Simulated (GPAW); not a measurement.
TiO in GPAW: convergence with k mesh

Crystal: TiO.

```
Ti O
1.0
     3.03100    0.00000    0.00000
    -1.51550    2.62492    0.00000
     0.00000    0.00000    3.23770
Ti O
1 1
Direct
  0.66667 0.33333 0.00000
  0.00000 0.00000 0.50000
```

```yaml
Program: GPAW 26.7.0
Task: convergence study
Functional: PBEsol
Potentials_or_basis: PAW data sets generated in the run's folder for this functional
Cutoff: 800 eV
Basis: pw
k_mesh: 2 × 2 × 2
Occupations: fermi-dirac, width 0.05 eV
Spin: no spin polarisation
```

These are the settings of the first run; the series varies k mesh, with any setting tied to it.

Hardware: 1 thread of AMD EPYC 9R14 (Zen 4), with other jobs on the host.

Q: The values tried are 2 × 2 × 2, 3 × 3 × 3, 4 × 4 × 4, 5 × 5 × 4, 6 × 6 × 5, 8 × 8 × 6, 9 × 9 × 7, 11 × 11 × 9, 13 × 13 × 11, loosest first. From which on does the energy stay within 1 meV/atom of the tightest run that finished?

A: From 6 × 6 × 5 on.

| k mesh | energy less the tightest run, at zero smearing (meV/atom) | pressure (GPa) | gap on the mesh (eV) | SCF cycles | CPU time (s) | peak memory (GiB) |
| --- | --- | --- | --- | --- | --- | --- |
| 2 × 2 × 2 | -72.74 | -42.76 | 0.000 | 11 | 4.2 | 0.14 |
| 3 × 3 × 3 | 31.71 | -39.91 | 0.238 | 10 | 4.5 | 0.15 |
| 4 × 4 × 4 | 25.66 | -39.95 | 0.000 | 10 | 5.6 | 0.15 |
| 5 × 5 × 4 | 1.67 | -40.21 | 0.000 | 10 | 6.1 | 0.15 |
| 6 × 6 × 5 | -0.76 | -40.27 | 0.162 | 10 | 7.3 | 0.15 |
| 8 × 8 × 6 | 0.40 | -40.28 | 0.000 | 10 | 11 | 0.16 |
| 9 × 9 × 7 | 0.18 | -40.28 | 0.132 | 10 | 12 | 0.17 |
| 11 × 11 × 9 | 0.01 | -40.29 | 0.000 | 10 | 18 | 0.19 |
| 13 × 13 × 11 | 0.00 | -40.29 | 0.000 | 10 | 26 | 0.22 |

Against the tightest run, the pressure stays within 0.1 GPa from 5 × 5 × 4 on; the gap on the mesh stays within 0.01 eV from 11 × 11 × 9 on. Meshes of other sizes hit other points, so gaps and Fermi surfaces needn't settle smoothly. The tightest run that finished is the yardstick and may itself not be fully converged.

Caveat, for the tightest run too: the pressure on the cell as given is tens of GPa; semilocal functionals often make such compounds metallic where correlation or magnetic order opens a gap, which also shifts bond lengths.
